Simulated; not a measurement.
**Could SiO$_{2}$ exist in this structure?**

Plane-wave DFT with scalar-relativistic PAW potentials. The crystal relaxes under r2SCAN to Ima2 with a = 9.841 Å, b = 8.542 Å, c = 5.103 Å, 17.87 Å³/atom. No spin polarisation.

```
Si O
1.0
    -4.92049    4.27089    2.55170
     4.92049   -4.27089    2.55170
     4.92049    4.27089   -2.55170
Si O
4 8
Direct
  0.84951 0.40750 0.25778
  0.14972 0.59173 0.74222
  0.84951 0.09173 0.94201
  0.14972 0.90750 0.05799
  0.50369 0.23150 0.15422
  0.07727 0.34947 0.84578
  0.50369 0.84947 0.77220
  0.07727 0.73150 0.22780
  0.87613 0.22640 0.14972
  0.07668 0.72640 0.85028
  0.93797 0.43797 0.50000
  0.93797 0.93797 0.00000
```

Question: Test it against the elements, against displacements at the zone centre and against strain.

Answer:
- Energy over the elements: -3.005 eV/atom (r2SCAN, standard states in the same functional, gases uncorrected)
- Optical modes at Γ: all 33 real, 74 to 1229 cm⁻¹ (LDA, without the LO-TO term)
- Least eigenvalue of the elastic tensor: 8 GPa (LDA)

It passes all three tests. So it is a local minimum against everything tried and bound against the elements. Modes at other wave vectors, other structures and decomposition into other compounds weren't tested here. The modes and the tensor belong to cells relaxed at their own level (17.71 Å³/atom for the tensor), not to the cell shown.

This form isn't the usual stable structure of the compound.

Run times: 6 timed runs behind this took 0.87 s to 18 min of wall time each (median 3.1 min), on 1 to 4 threads of various AMD EPYC, Arm Neoverse and Intel Xeon processors (where recorded). For example: LDA phonon run, 5.7 min on 4 threads; LDA elastic-constant run (12 atoms), 18 min on 4 threads. The times give a sense of scale, and aren't a controlled comparison. Some hosts were shared, and the program was a development build.
